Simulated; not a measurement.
CaF3:

```
CELL_PARAMETERS angstrom
-1.89941 1.89941 3.22268
1.89941 -1.89941 3.22268
1.89941 1.89941 -3.22268
ATOMIC_POSITIONS crystal
Ca 0.00000 0.00000 0.00000
F 0.50000 0.50000 0.00000
F 0.25000 0.75000 0.50000
F 0.75000 0.25000 0.50000
```

The cell comes from a database or a generator and needn't be the stable form of this composition.

| Quantity | Value |
| --- | --- |
| Program | unnamed code |
| Task | relaxation of cell and atoms |
| Functional | PBEsol |
| Dispersion | D4 |
| Potentials or basis | built-in PAW |
| Cutoff | 420 eV (not typed: the program's choice for these potentials) |
| k mesh | 10 × 10 × 10 |
| Occupations | fermi-dirac, width 0.05 eV |
| Spin | no spin polarisation |

At the start: volume 11.63 Å³/atom.

Q: How do energy, volume and symmetry change on relaxing?

A: It ends after 10 steps and the volume is 11.01 Å³/atom (-5.3 %); space group I4/mmm (No. 139, to 0.05 Å).

The path:
| step | energy change (eV) | largest force (eV/Å) | volume (Å³) |
| --- | --- | --- | --- |
| 1 | 0.0000 | 0.0000 | 46.51 |
| 2 | -0.0472 | 0.0000 | 44.23 |
| 3 | -0.0482 | 0.0000 | 44.18 |
| 4 | -0.0488 | 0.0000 | 44.22 |
| 5 | -0.0486 | 0.0000 | 44.25 |
| 6 | -0.0406 | 0.0000 | 44.25 |
| 7 | -0.0421 | 0.0000 | 44.06 |
| 8 | -0.0411 | 0.0000 | 44.06 |
| 9 | -0.0411 | 0.0000 | 44.06 |
| 10 | -0.0411 | 0.0000 | 44.06 |

Final structure:
```cif
data_structure
_symmetry_space_group_name_H-M 'P 1'
_symmetry_Int_Tables_number 1
_cell_length_a 4.0690
_cell_length_b 4.0690
_cell_length_c 4.0690
_cell_angle_alpha 124.401
_cell_angle_beta 124.401
_cell_angle_gamma 82.533
_cell_volume 44.06
loop_
_atom_site_label
_atom_site_type_symbol
_atom_site_fract_x
_atom_site_fract_y
_atom_site_fract_z
_atom_site_occupancy
Ca1 Ca 0.00000 0.00000 0.00000 1
F1 F 0.50000 0.50000 0.00000 1
F2 F 0.25000 0.75000 0.50000 1
F3 F 0.75000 0.25000 0.50000 1
```

Caveat: the plane-wave basis is chosen anew once the cell has moved, so the energies of steps on either side of that aren't comparable; the pressure holds a Pulay correction of +0.9 GPa for the finite cutoff; an odd number of electrons without spin polarisation forces a metal; a magnetic or distorted state may lie lower; pairwise dispersion overbinds metals, which lowers pressure and volume; the PAW data sets come from PBE, with cores solved anew for the run's functional, which leaves a small shift of forces and pressure.

Run time: the PBEsol+D4 cell relaxation behind this (4 atoms in its input) took 47 s on 2 threads of Arm Neoverse N1, with a peak memory of 0.38 GiB. Command: `dft run input.yaml --threads 2 --pin off --max-ram 5632MiB --backend cpu --events-out ev --progress --plain --runs-dir out`. The host was shared, so the time is rough. The program was a development build.
